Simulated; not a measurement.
## Stiffness of compounds in space group Fm-3m

All numbers below come from an electronic-structure code, DFT, LDA, all-electron LAPW, scalar-relativistic.

All compounds have space group Fm-3m with 2 atoms in the primitive cell. V0, B0 and B0′ come from third-order Birch–Murnaghan fits to pressures at five volumes, with shape and internal coordinates held; prototypes and MP cells needn't be known phases. No run is spin-polarised.

Where a row has no spin, whether a magnetic state lies lower isn't shown here.

No spin–orbit coupling, which matters for the heavy atoms here.

BiTe: Bi 4a (0.000 0.000 0.000), Te 4b (0.500 0.000 0.000); COD 9008604, reported; 10×10×10 mesh, smearing 0.08 eV; no spin
NiH: Ni 4a (0.000 0.000 0.000), H 4b (0.500 0.000 0.000); MP-relaxed cell mp-24719; 15×15×15 mesh, smearing 0.05 eV; no spin
ZrN: Zr 4a (0.000 0.000 0.000), N 4b (0.500 0.000 0.000); COD 4303945, reported; 9×9×9 mesh, smearing 0.03 eV; no spin
SnSb: Sn 4a (0.000 0.000 0.000), Sb 4b (0.500 0.000 0.000); COD 9008724, reported; 9×9×9 mesh, smearing 0.03 eV; no spin
LaTe: La 4a (0.000 0.000 0.000), Te 4b (0.500 0.000 0.000); COD 1537884, reported; 10×10×10 mesh, smearing 0.08 eV; no spin
NbN: Nb 4b (0.500 0.000 0.000), N 4a (0.000 0.000 0.000); COD 1538667, reported; 13×13×13 mesh, smearing 0.08 eV; no spin

| compound | V0 (Å³/atom) | B0 (GPa) | B0′ |
| --- | --- | --- | --- |
| BiTe | 32.04 | 57 | 4.6 |
| NiH | 6.00 | 242 | 4.5 |
| ZrN | 11.58 | ? | 4.3 |
| SnSb | ? | 61 | 4.3 |
| LaTe | 31.95 | ? | 4.6 |
| NbN | 10.33 | 350 | 4.4 |

Task: Fill in "B0 (GPa)" for the row "LaTe".

Result: 65.

Task: What belongs in the row "ZrN", column "B0 (GPa)"?

Result: 283.

Task: What belongs in the row "SnSb", column "V0 (Å³/atom)"?

Result: 27.54.

Cost: 51 timed runs behind this (inputs of 2 atoms) needed 9.4 to 54 s of wall time each (median 17 s), on one thread of various Arm Neoverse and Intel Xeon processors (where recorded). Launch command of the longest: `dft run input.yaml --threads 1 --pin off --max-ram 3072MiB --backend cpu --events-out ev --progress --plain --runs-dir out`. Some hosts were shared, so the times are rough. The program was a development build.
